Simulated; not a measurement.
Crystal: CaHCl.

```
Ca Cl H
1.0
     3.85100    0.00000    0.00000
     0.00000    3.85100    0.00000
     0.00000    0.00000    6.86100
Ca Cl H
2 2 2
Direct
  0.50000 0.00000 0.85400
  0.00000 0.50000 0.14600
  0.50000 0.00000 0.30500
  0.00000 0.50000 0.69500
  0.50000 0.50000 0.00000
  0.00000 0.00000 0.00000
```

Base run:

* Program: an electronic-structure code
* Functional: PBE0
* Potentials or basis: built-in PAW
* Cutoff: 420 eV
* Density cutoff: 1680 eV
* k mesh: 6 × 6 × 4
* Occupations: fixed
* Spin: no spin polarisation

Its results: band gap on the k mesh 6.47 eV, direct; largest force 1.210 eV/Å.

Question: The run is repeated on the same cell with these changes: functional from PBE0 to LDA; level from pbe0 to lda. What comes out?

Answer: Band gap on the k mesh 4.07 eV, direct; largest force 1.060 eV/Å.

Caveats: the PAW data sets come from PBE, with cores solved anew for the run's functional, which leaves a small shift of forces and pressure; forces of over 1 eV/Å show positions far from the minimum, so gaps and moduli don't describe the material at rest.

Not every run made on this cell is shown here.

Wall time of the runs with 6 atoms in the input: LDA band structure, 1.8 s on 2 threads; PBE0 band structure, 45 s on one NVIDIA H100 GPU, with 2 threads. They ran on 2 threads of AMD EPYC 7R13 (Zen 3), plus one NVIDIA H100 GPU for one of the runs. This isn't a like-for-like benchmark. The hosts were shared, and the program was a development build.
